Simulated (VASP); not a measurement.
BaO:

```
CELL_PARAMETERS angstrom
3.81863 0.00000 0.00000
-1.90932 3.30703 0.00000
0.00000 0.00000 6.65420
ATOMIC_POSITIONS crystal
Ba 0.33333 0.66667 0.25000
Ba 0.66667 0.33333 0.75000
O 0.00000 0.00000 0.50000
O 0.00000 0.00000 0.00000
```

The cell comes from a database or a generator and needn't be the stable form of this composition.

Base run:

- Program: VASP 6.6.1
- Functional: PBE
- Potentials or basis: VASP PAW PBE potentials, release 64 (Ba_sv, O)
- Cutoff: 520 eV
- k mesh: 5 × 5 × 3
- Occupations: methfessel-paxton, width 0.02 eV
- Spin: no spin polarisation

Its results: band gap on the k mesh 2.50 eV, indirect (least direct gap 2.61 eV); pressure 1.4 GPa.

Problem. The run is repeated on the same cell with these changes: k mesh from 5 × 5 × 3 to 3 × 3 × 2; further incar settings from ALGO = Fast; EDIFF = 1e-07; NBANDS = 24 to ALGO = Normal; EDIFF = 1e-06; NBANDS = 24. What comes out?

Solution. Band gap on the k mesh 2.65 eV, indirect (least direct gap 2.81 eV); pressure 1.2 GPa.

Caveats: some runs use coarse meshes; spin-orbit coupling is left out, which moves the levels of the heavy elements; an odd mesh through Γ misses points on the zone boundary, where band edges often lie.

Of two timed runs behind this (PBE single point; inputs of 4 atoms), the shorter took 14 s of wall time and the longer 37 s, on one MPI rank of Intel Xeon Platinum 8488C (Sapphire Rapids). Launch command: `mpirun -np 1 vasp_std > vasp.out`. The hosts were shared with other jobs, which can slow a run.
